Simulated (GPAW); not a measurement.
# CoSi (P2_13) in GPAW: single point with PBE

Aim: the single point of CoSi with PBE.

Everything below comes from runs of GPAW 26.7.0. Logs are shortened: lines on timing, memory, paths and dates and some standing lists are left out, and cuts for length are marked. The log counts tension as positive stress, the text compression.

## Step 1: The structure

The structure is cubic, space group P2_13 (No. 198). The conventional cell has a = 4.438 Å, b = 4.438 Å, c = 4.438 Å, α = 90.00°, β = 90.00°, γ = 90.00°. Around Co (site symmetry 3) lie 7 Si at 2.28 to 2.47 Å. Around Si (site symmetry 3) lie 7 Co at 2.28 to 2.47 Å.

## Step 2: Single point, PBE, collinear spin, ferromagnetic start

The input, run.py:

```python
from ase.dft.bandgap import bandgap
from ase.io import read, write
from ase.units import GPa
from gpaw import GPAW, PW

atoms = read('POSCAR')
atoms.set_initial_magnetic_moments([2.0, 2.0, 2.0, 2.0, 0.0, 0.0, 0.0, 0.0])

calc = GPAW(mode=PW(250),
            xc='PBE',
            kpts={'size': (4, 4, 4), 'gamma': True},
            occupations={'name': 'fermi-dirac', 'width': 0.05},
            nbands=51,
            convergence={'density': 1e-05, 'energy': 1e-05},
            maxiter=100,
            txt='gpaw.txt')
atoms.calc = calc
energy = atoms.get_potential_energy()
forces = atoms.get_forces()
stress = atoms.get_stress()
calc.write('gs.gpw')
write('result.traj', atoms)
print(f'Energy: {energy:.6f} eV')
print('Forces (eV/A):')
print(forces.round(4))
print('Stress (GPa):', (stress / GPa).round(3))
print('Moments:', calc.get_magnetic_moments().round(3))
print('Fermi level:', round(calc.get_fermi_level(), 4), 'eV')
print(f'Gap: {bandgap(calc)[0]:.4f} eV, direct: {bandgap(calc, direct=True)[0]:.4f} eV')
```

The input, POSCAR:

```
CoSi
1.0
    4.4380000000      0.0000000000      0.0000000000
    0.0000000000      4.4380000000      0.0000000000
    0.0000000000      0.0000000000      4.4380000000
Co Si
4 4
Direct
    0.8600000000      0.6400000000      0.3600000000
    0.6400000000      0.3600000000      0.8600000000
    0.3600000000      0.8600000000      0.6400000000
    0.1400000000      0.1400000000      0.1400000000
    0.1570000000      0.3430000000      0.6570000000
    0.3430000000      0.6570000000      0.1570000000
    0.6570000000      0.1570000000      0.3430000000
    0.8430000000      0.8430000000      0.8430000000
```

Potentials or basis: GPAW PAW data sets (gpaw-data 1.2.1), pw.

Launch:

```
$ OMP_NUM_THREADS=1 python run.py
```

gpaw.txt:

```text
__  _  _
 | _ |_)|_||  |
 |__||  | ||/\| - 26.7.0

Input parameters:
  mode=PW(ecut=250.0),
  convergence={'density': 1e-05, 'energy': 1e-05},
  kpts=MonkhorstPack(size=(4, 4, 4), gamma=True),
  maxiter=100,
  nbands=51,
  occupations=Occupations(name='fermi-dirac', width=0.05),
  xc=XC(name='PBE')

Diagonalizing LCAO Hamiltonian
Converting LCAO to pw mode
    .----------.
   /|        Si|
  / |   Co     |
 *  |    Co    |
 |  Si      Co |
 |  .--Si------.
 | /     Si   /
 |/Co        /
 *----------*

Atoms  # Å, Bohr magnetons
|   | symbol |        x |        y |        z |    initial magnetic moments |
|---|--------|----------|----------|----------|-----------------------------|
| 0 |     Co | 3.816680 | 2.840320 | 1.597680 | ( 0.0000,  0.0000,  2.0000) |
| 1 |     Co | 2.840320 | 1.597680 | 3.816680 | ( 0.0000,  0.0000,  2.0000) |
| 2 |     Co | 1.597680 | 3.816680 | 2.840320 | ( 0.0000,  0.0000,  2.0000) |
| 3 |     Co | 0.621320 | 0.621320 | 0.621320 | ( 0.0000,  0.0000,  2.0000) |
| 4 |     Si | 0.696766 | 1.522234 | 2.915766 | ( 0.0000,  0.0000,  0.0000) |
| 5 |     Si | 1.522234 | 2.915766 | 0.696766 | ( 0.0000,  0.0000,  0.0000) |
| 6 |     Si | 2.915766 | 0.696766 | 1.522234 | ( 0.0000,  0.0000,  0.0000) |
| 7 |     Si | 3.741234 | 3.741234 | 3.741234 | ( 0.0000,  0.0000,  0.0000) |

Unit cell  # Å
| periodic |        x |        y |        z |  lengths |    angles |
|----------|----------|----------|----------|----------|-----------|
|      yes | 4.438000 | 0.000000 | 0.000000 | 4.438000 | 90.000000 |
|      yes | 0.000000 | 4.438000 | 0.000000 | 4.438000 | 90.000000 |
|      yes | 0.000000 | 0.000000 | 4.438000 | 4.438000 | 90.000000 |

Number of symmetries: 3
Symmetry operations  # r_c * U_cc + t_c -> r_c
|   | kind |            matrix            |
|---|------|------------------------------|
| 0 |  E   |  1, 0, 0,  0, 1, 0,  0, 0, 1 |
| 1 |  C3  |  0, 1, 0,  0, 0, 1,  1, 0, 0 |
| 2 |  C3  |  0, 0, 1,  1, 0, 0,  0, 1, 0 |

BZ-sampling:
  Number of BZ points: 64
  Number of IBZ points: 14

  Monkhorst-Pack size: [4, 4, 4]
  Monkhorst-Pack shift: [0.125, 0.125, 0.125]

K-points  # in reciprocal-cell coordinates
|     |                                coordinates |     weight |
|-----|--------------------------------------------|------------|
|   0 | (  0.00000000,   0.00000000,   0.00000000) | 0.01562500 |
|   1 | (  0.25000000,   0.00000000,  -0.25000000) | 0.09375000 |
|   2 | (  0.25000000,   0.00000000,   0.00000000) | 0.09375000 |
|   3 | (  0.25000000,   0.25000000,  -0.25000000) | 0.09375000 |
|   4 | (  0.25000000,   0.25000000,   0.00000000) | 0.09375000 |
|   5 | (  0.25000000,   0.25000000,   0.25000000) | 0.03125000 |
|   6 | (  0.50000000,   0.00000000,   0.00000000) | 0.04687500 |
|   7 | (  0.50000000,   0.00000000,   0.25000000) | 0.09375000 |
|   8 | (  0.50000000,   0.25000000,  -0.25000000) | 0.09375000 |
|   9 | (  0.50000000,   0.25000000,   0.00000000) | 0.09375000 |
| ... |                                            |            |
|  13 | (  0.50000000,   0.50000000,   0.50000000) | 0.01562500 |

Plane wave coefficients: 804
Cutoff: 250.0 eV

Spin-components: 2 (collinear spins)
Bands:           51
Projectors:      44
Spin-degeneracy: 1
Datatype:        complex128

Parallelization:
  kpt:    1
  domain: 1
  band:   1

Density:
  Valence electrons: 52.0
  Components: 2
  Grid points: [18 18 18]
  Charge: 0.0  # |e|

Potential:
  Grid points: [18 18 18]

species:
  Co:
    name:    Cobalt
    Z:       27.0
    valence: 9
    core:    18
    charge:  0.0  # [|e|]
    compensation charges:
      type: gauss
      rc: 0.32  # [Å]
      lmax: 2
    cutoffs:
      filter: 1.87  # [Å]
      core: 2.55  # [Å]
    projectors
    | kind |    occ | energy [eV] | rcut [Å] |
    |------|--------|-------------|----------|
    |   4s |  2.000 |      -5.469 |    1.005 |
    |   4p |  0.000 |      -1.277 |    1.058 |
    |   3d |  7.000 |      -8.205 |    1.005 |
    |    s |        |      21.742 |    1.005 |
    |    p |        |      25.934 |    1.058 |
    |    d |        |      19.007 |    1.005 |

    Using partial waves for Co as LCAO basis

  Si:
    name:    Silicon
    Z:       14.0
    valence: 4
    core:    10
    charge:  0.0  # [|e|]
    compensation charges:
      type: gauss
      rc: 0.33  # [Å]
      lmax: 2
    cutoffs:
      filter: 1.86  # [Å]
      core: 2.06  # [Å]
    projectors
    | kind |    occ | energy [eV] | rcut [Å] |
    |------|--------|-------------|----------|
    |   3s |  2.000 |     -10.812 |    1.058 |
    |   3p |  2.000 |      -4.081 |    1.058 |
    |    s |        |      16.399 |    1.058 |
    |    p |        |      23.130 |    1.058 |
    |    d |        |       0.000 |    1.058 |

    Using partial waves for Si as LCAO basis

Reference energy: -183156.216624  # eV

eigensolver:
  PPCG
  Converge bands: occupied
  niter=2

density mixing:
  MSR1-Mixer
  Pratt-step length: 0.05
  Maximum mixing coefficient: 0.75
  Old densities: 10
  SVD Regularization: 0.005
  Good broyden scale: 1.0
  Trust region scale: 1.0
  Backstep threshold: 4.0
  History deletion threshold: 6.0
  Fourier metric: weight=20.0, sigma=0.015

occupation numbers:
  Fermi-Dirac:
    width: 0.0500  # eV

poisson solver:
  ecut: 2000.0  # eV

xc functional:
  name: PBE with 2 nearest neighbor stencil

convergence criteria:
- Maximum integral of absolute [dens]ity change: 1e-05 electrons / valence electron
- Maximum [total energy] change in last 3 cyles: 1e-05 eV / valence electron
- Maximum integral of absolute [eigenst]ate change: 4e-08 eV^2 / valence electron
maximum number of iterations: 100

SCF iterations
|iter     | |      energy | eigst |  dens |  magmom |
|---------|-|-------------|-------|-------|---------|
|iter:   1| |  -53.837360 | +0.30 |       |  +8.0160|
|iter:   2| |  -54.279185 | -1.61 | -0.74 |  +7.7414|
|iter:   3| |  -54.672442 | -2.52 | -0.81 |  +6.2997|
|iter:   4| |  -55.049411 | -2.14 | -0.90 |  +3.8009|
|iter:   5| |  -55.498952 | -2.87 | -1.23 |  +1.6541|
|iter:   6| |  -57.449067 | -2.13 | -1.40 |  -0.0516|
|iter:   7| |  -55.717940 | -1.96 | -1.04 |  -0.3369|
|iter:   8| |  -55.708434 | -3.32 | -1.50 |  -0.1876|
|iter:   9| |  -55.721655 | -3.87 | -1.93 |  -0.1069|
|iter:  10| |  -55.723554 | -4.52 | -2.32 |  -0.0416|
|iter:  11| |  -55.723544 | -5.43 | -2.74 |  -0.0187|
|iter:  12| |  -55.723544c| -6.14 | -3.12 |  -0.0026|
|iter:  13| |  -55.723547c| -7.28 | -3.80 |  -0.0003|
|iter:  14| |  -55.723548c| -7.49c| -4.06 |  +0.0002|
|iter:  15| |  -55.723548c| -8.22c| -4.40 |  +0.0003|
|iter:  16| |  -55.723548c| -7.89c| -4.57 |  -0.0001|
|iter:  17| |  -55.723548c| -8.00c| -4.87 |  -0.0001|
|iter:  18| |  -55.723548c| -8.56c| -5.21c|  -0.0000|

Converged in 18 steps
Energy contributions relative to reference atoms: (reference = -183156.216624)

Energy contributions:
  Kinetic:          38.242237
  Coulomb:         -20.509221
  Zero:              1.350287
  External:          0.000000
  Xc:              -74.799124
  Entropy:          -0.015453
  Spinorbit:         0.000000
  ----------------------------
  Free energy:     -55.731275
  Extrapolated:    -55.723548

dipole moment: (-0.000019, -0.000019, -0.000019)  # |e|*Ang

Total magnetic moment: (0.000000, 0.000000, -0.000020)

Local magnetic moments
|        x |        y |         z |
|----------|----------|-----------|
| 0.000000 | 0.000000 | -0.000001 |  # Co   0
| 0.000000 | 0.000000 | -0.000001 |  # Co   1
| 0.000000 | 0.000000 | -0.000001 |  # Co   2
| 0.000000 | 0.000000 | -0.000004 |  # Co   3
| 0.000000 | 0.000000 | -0.000003 |  # Si   4
| 0.000000 | 0.000000 | -0.000003 |  # Si   5
| 0.000000 | 0.000000 | -0.000003 |  # Si   6
| 0.000000 | 0.000000 | -0.000003 |  # Si   7

Fermi level: 11.836
Eigenvalues  # (at kpt = [0.000, 0.000, 0.000])
| band index |      eig [eV] | occ [0-1] |      eig [eV] | occ [0-1] |
|------------|---------------|-----------|---------------|-----------|
|          0 |        -1.926 |     1.000 |        -1.926 |     1.000 |
|        ... |               |           |               |           |
|         19 |        10.897 |     1.000 |        10.897 |     1.000 |
|         20 |        10.897 |     1.000 |        10.897 |     1.000 |
|         21 |        10.897 |     1.000 |        10.897 |     1.000 |
|         22 |        11.035 |     1.000 |        11.035 |     1.000 |
|         23 |        11.035 |     1.000 |        11.035 |     1.000 |
|         24 |        11.808 |     0.637 |        11.808 |     0.637 |
[... 8 lines left out ...]
|         33 |        15.325 |     0.000 |        15.325 |     0.000 |
|         34 |        15.325 |     0.000 |        15.325 |     0.000 |
|        ... |               |           |               |           |
|         50 |        28.889 |     0.000 |        28.889 |     0.000 |

No gap
No difference between direct/indirect transitions

Forces  # eV/Ang
|        x |        y |        z |
|----------|----------|----------|
| -0.20799 |  0.20799 | -0.20797 |  # Co   0
|  0.20799 | -0.20797 | -0.20799 |  # Co   1
| -0.20797 | -0.20799 |  0.20799 |  # Co   2
|  0.20798 |  0.20798 |  0.20798 |  # Co   3
|  0.01472 | -0.01472 |  0.01472 |  # Si   4
| -0.01472 |  0.01472 |  0.01472 |  # Si   5
|  0.01472 |  0.01472 | -0.01472 |  # Si   6
| -0.01472 | -0.01472 | -0.01472 |  # Si   7

Stress tensor  # eV/Ang^3
|         x |         y |         z |
|-----------|-----------|-----------|
|  0.209768 | -0.000000 | -0.000000 |
| -0.000000 |  0.209768 | -0.000000 |
| -0.000000 | -0.000000 |  0.209768 |

# Writing to gs.gpw (mode='')
```

Wall time 42 s (1 thread of Intel Xeon Platinum 8488C (Sapphire Rapids), shared host); peak memory 0.17 GiB.

The run converged, but some of its settings lie outside the range that counts as converged, so its numbers aren't taken as properties of the crystal.

What came out:

| Item | Value |
| --- | --- |
| Free energy | -55.7313 eV |
| Pressure | -33.6 GPa |
| Largest force | 0.360 eV/Å |
| Band gap on the k mesh | none (metal or under the smearing width) |
| Net moment | 0.00 μB per cell |

Caveat: the cutoff is short for stress and forces, so pressures can be off by a GPa or more; the starting moments collapsed, and a magnetic state may lie lower; the pressure on the cell as given is tens of GPa.
